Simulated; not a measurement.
Density of states of BaCu13 (Fm-3c, a = 11.758 Å, b = 11.758 Å, c = 11.758 Å, α = 90.00°, β = 90.00°, γ = 90.00°), in states per eV and primitive cell, averaged over bins of 0.4 eV. All numbers below come from an electronic-structure code, DFT PBE, scalar-relativistic, plane waves, PAW.

Plane waves to 420 eV, a k mesh through Γ of 6×6×6 on the computed 28-atom cell and Gaussian smearing (0.10 eV); no spin polarisation.

The cell is relaxed at this level. The states (both spins) are summed by tetrahedra on a 9×9×9 mesh at the self-consistent density. Energies are bin centres; the table starts no lower than −8 eV and ends at 6 eV, or lower where the solved bands end.

It is a metal at this level.

```csv
E − E_F (eV),total,Cu 3d,Cu 4s,Ba 6s,Ba 5p
-7.85,3.43,0.11,3.07,0.06,0.11
-7.45,3.56,0.15,3.26,0.02,0.07
-7.05,1.06,0.06,0.95,0.01,0.01
-6.65,2.87,0.27,2.31,0.16,0.04
-6.25,7.63,1.03,6.14,0.13,0.16
-5.85,5.44,1.06,4.15,0.06,0.06
-5.45,6.60,2.14,4.23,0.07,0.04
-5.05,13.15,7.12,5.59,0.19,0.07
-4.65,37.98,29.67,7.75,0.06,0.04
-4.25,20.33,17.96,2.14,0.03,0.02
-3.85,48.31,44.82,2.33,0.68,0.07
-3.45,126.53,121.65,3.15,0.23,0.17
-3.05,66.49,62.26,2.44,0.33,0.11
-2.65,100.58,95.73,2.75,0.24,0.19
-2.25,110.47,107.32,2.02,0.24,0.05
-1.85,116.92,114.70,1.58,0.23,0.02
-1.45,20.13,17.14,2.54,0.19,0.03
-1.05,12.89,7.24,4.79,0.13,0.04
-0.65,8.81,3.70,3.96,0.20,0.02
-0.25,8.44,2.70,4.06,0.22,0.02
0.15,9.80,2.43,4.61,0.28,0.01
0.55,10.82,1.98,4.43,0.40,0.01
0.95,11.48,1.53,3.40,0.32,0.01
1.35,13.47,1.24,2.38,0.32,0.01
1.75,10.40,0.79,1.25,0.11,0.01
2.15,6.74,0.48,0.88,0.10,0.00
2.55,2.83,0.17,0.31,0.04,0.00
2.95,4.74,0.27,0.88,0.07,0.00
3.35,6.73,0.32,1.03,0.08,0.00
3.75,5.88,0.23,0.92,0.08,0.00
4.15,6.57,0.25,1.61,0.07,0.00
4.55,8.79,0.32,2.59,0.14,0.00
4.95,13.35,0.40,3.78,0.16,0.00
5.35,9.48,0.24,2.27,0.17,0.00
5.75,11.84,0.25,2.57,0.32,0.00
```

The columns after the total are the main Löwdin projections on the occupied valence shells of the potentials; 3 others are left out. The rest of the total lies in those, in shells that are empty in the free atom, which aren't projected, and between the atoms.

Spin-orbit coupling is left out, which matters for the bands of heavy elements.

Whether BaCu13 exists in this form wasn't checked.

Cost: 1 run of about 25 core-minutes, on Arm Neoverse V1 (shared hosts).